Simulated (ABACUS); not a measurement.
Here is an ABACUS 3.10.1 calculation.

run_abacus.py

```python
"""ABACUS run from a structure file: ASE reads it, the script writes STRU, KPT and INPUT."""
import re
import subprocess
from ase.io import read
from ase.units import Bohr

atoms = read("MgO2.cif")
atoms = atoms[(-atoms.numbers).argsort(kind="stable")]  # ABACUS lists atoms element by element
pseudo = {'Mg': 'Mg.upf', 'O': 'O.upf'}
orbital = {'Mg': 'Mg_confined-atom_8au_3s2p1d.orb', 'O': 'O_confined-atom_6au_2s2p1d.orb'}
magmoms = None
kmesh = [4, 4, 4]
params = {
    'suffix': 'MgO2',
    'calculation': 'relax',
    'basis_type': 'lcao',
    'pseudo_dir': './',
    'orbital_dir': './',
    'symmetry': 1,
    'dft_functional': 'pbe',
    'ecutwfc': 100,
    'pseudo_rcut': 7,
    'nspin': 1,
    'nbands': 53,
    'ks_solver': 'genelpa',
    'smearing_method': 'fd',
    'smearing_sigma': 0.00367493,
    'scf_thr': 1e-07,
    'scf_nmax': 100,
    'mixing_type': 'broyden',
    'mixing_beta': 0.7,
    'cal_force': 1,
    'cal_stress': 1,
    'out_mul': 1,
    'relax_nmax': 60,
    'force_thr_ev': 0.02,
    'relax_method': 'cg',
    'out_stru': 1,
}

symbols = atoms.get_chemical_symbols()
elements = list(dict.fromkeys(symbols))
lines = ["ATOMIC_SPECIES"] + [f"{e} {atoms.get_masses()[symbols.index(e)]:.4f} {pseudo[e]}" for e in elements]
if orbital:
    lines += ["", "NUMERICAL_ORBITAL"] + [orbital[e] for e in elements]
lines += ["", "LATTICE_CONSTANT", f"{1 / Bohr:.10f}", "", "LATTICE_VECTORS"]
lines += [" ".join(f"{x:.10f}" for x in v) for v in atoms.cell]
lines += ["", "ATOMIC_POSITIONS", "Direct"]
for e in elements:
    lines += ["", e, "0.0", str(symbols.count(e))]
    for i, p in enumerate(atoms.get_scaled_positions(wrap=False)):
        if symbols[i] == e:
            mag = "" if magmoms is None else " mag " + " ".join(str(x) for x in (magmoms[i] if isinstance(magmoms[i], list) else [magmoms[i]]))
            lines.append(" ".join(f"{x:.10f}" for x in p) + " 1 1 1" + mag)
open("STRU", "w").write("\n".join(lines) + "\n")
open("KPT", "w").write("K_POINTS\n0\nGamma\n%d %d %d 0 0 0\n" % tuple(kmesh))
open("INPUT", "w").write("INPUT_PARAMETERS\n" + "".join(f"{k:<20s}{v}\n" for k, v in params.items()))

done = subprocess.run(['mpirun', '-np', '4', 'abacus'])
if done.returncode:
    raise SystemExit(done.returncode)
log = open("OUT.MgO2/running_relax.log").read()
print("final energy (eV):", re.findall(r"FINAL_ETOT_IS (\S+)", log))
```

Contents of MgO2.cif:

```cif
data_MgO2
_cell_length_a 4.82861247
_cell_length_b 4.82861247
_cell_length_c 4.53889572
_cell_angle_alpha 90.00000000
_cell_angle_beta 90.00000000
_cell_angle_gamma 90.00000000
_space_group_name_H-M_alt 'P1'
_space_group_name_Hall 'P 1'
_space_group_IT_number 1
loop_
_space_group_symop_operation_xyz
'x,y,z'
loop_
_atom_site_label
_atom_site_type_symbol
_atom_site_symmetry_multiplicity
_atom_site_Wyckoff_symbol
_atom_site_fract_x
_atom_site_fract_y
_atom_site_fract_z
_atom_site_occupancy
Mg1 Mg 1 a 0.0000000000 0.0000000000 0.0000000000 1
Mg2 Mg 1 a 0.5000000000 0.0000000000 0.5000000000 1
Mg3 Mg 1 a 0.5000000000 0.5000000000 0.0000000000 1
Mg4 Mg 1 a 0.0000000000 0.5000000000 0.5000000000 1
O1 O 1 a 0.5894244400 0.9105755600 0.0894244400 1
O2 O 1 a 0.9105755600 0.0894244400 0.5894244400 1
O3 O 1 a 0.0894244400 0.5894244400 0.9105755600 1
O4 O 1 a 0.4105755600 0.4105755600 0.4105755600 1
O5 O 1 a 0.5894244400 0.5894244400 0.5894244400 1
O6 O 1 a 0.9105755600 0.4105755600 0.0894244400 1
O7 O 1 a 0.0894244400 0.9105755600 0.4105755600 1
O8 O 1 a 0.4105755600 0.0894244400 0.9105755600 1
```

Potentials or basis: PseudoDojo NC SR 0.4.1 PBE standard, DZP LCAO (the cutoffs set its grid).

Run with:

```sh
$ OMP_NUM_THREADS=1 python run_abacus.py > log
```

**Question.** Estimate the energy gained by relaxing.

**Answer.** 9.0 meV/atom.

**Question.** What does it give for the band gap on the k mesh?

**Answer.** 3.69 eV, indirect (least direct gap 3.94 eV).

**Question.** What does it give for the Mulliken charges?

**Answer.** Mg +1.16, +1.17; O -0.58 e.

Final structure:
```
CELL_PARAMETERS angstrom
4.82861 0.00000 0.00000
0.00000 4.82861 0.00000
0.00000 0.00000 4.53890
ATOMIC_POSITIONS crystal
Mg 0.00000 0.00000 0.00000
Mg 0.50000 0.00000 0.50000
Mg 0.50000 0.50000 0.00000
Mg 0.00000 0.50000 0.50000
O 0.59390 0.90610 0.08587
O 0.90610 0.09390 0.58587
O 0.09390 0.59390 0.91413
O 0.40610 0.40610 0.41413
O 0.59390 0.59390 0.58587
O 0.90610 0.40610 0.08587
O 0.09390 0.90610 0.41413
O 0.40610 0.09390 0.91413
```

Caveat: the atomic orbitals were generated for these runs and aren't a published set; the basis of atomic orbitals isn't converged, which shifts pressures, moduli and gaps. A k mesh can miss the band edges.

Run time: the PBE relaxation behind this (12 atoms in its input) took 67 s on 4 MPI ranks of AMD EPYC 9R45 (Zen 5). The host was shared with other jobs.
